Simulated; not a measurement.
## CaSnO3 (Pm-3m): electronic heat capacity and spin susceptibility from the density of states

Theory: DFT r2SCAN, scalar-relativistic, plane waves, PAW.

Settings: cutoff 500 eV, Γ-centred mesh 8×8×8 on the computed 5-atom cell, Gaussian smearing of 0.10 eV; no spin polarisation.

Relaxed cell: Pm-3m, a = 4.281 Å, b = 4.281 Å, c = 4.281 Å, α = 90.00°, β = 90.00°, γ = 90.00°, 5 atoms in the primitive cell. Whether it is the stable form of this composition wasn't checked.

The density of states at the Fermi level is 11.958 states/eV in the cell of 5 atoms (1 formula unit; both spins, tetrahedra on a 12×12×12 mesh).

Question: What Sommerfeld coefficient and Pauli susceptibility does this give?

Answer: Per formula unit N(E_F) = 11.958 states/eV. γ = (π²/3) k_B² N(E_F) N_A = 2.357 mJ/(mol K²) per state/eV, so γ = 28.2 mJ/(mol K²), a mole of formula units. χ_P = μ_B² N(E_F) N_A = 3.23×10⁻⁵ emu/mol per state/eV gives 38.7×10⁻⁵ emu/mol. This is the bare band result: a measured γ of the same phase is as a rule larger by a factor 1 + λ from phonons and spin fluctuations, the spin part of χ is larger by the Stoner factor, and a measured χ also holds orbital and core terms. N(E_F) at one energy is sensitive to the mesh where the density of states has sharp peaks.

Symmetry holds off the tilts and polar distortions that many cubic perovskites undergo.

Cost: 1 run of about 0.9 core-minutes, on AMD EPYC 7R32 (Zen 2) (shared hosts).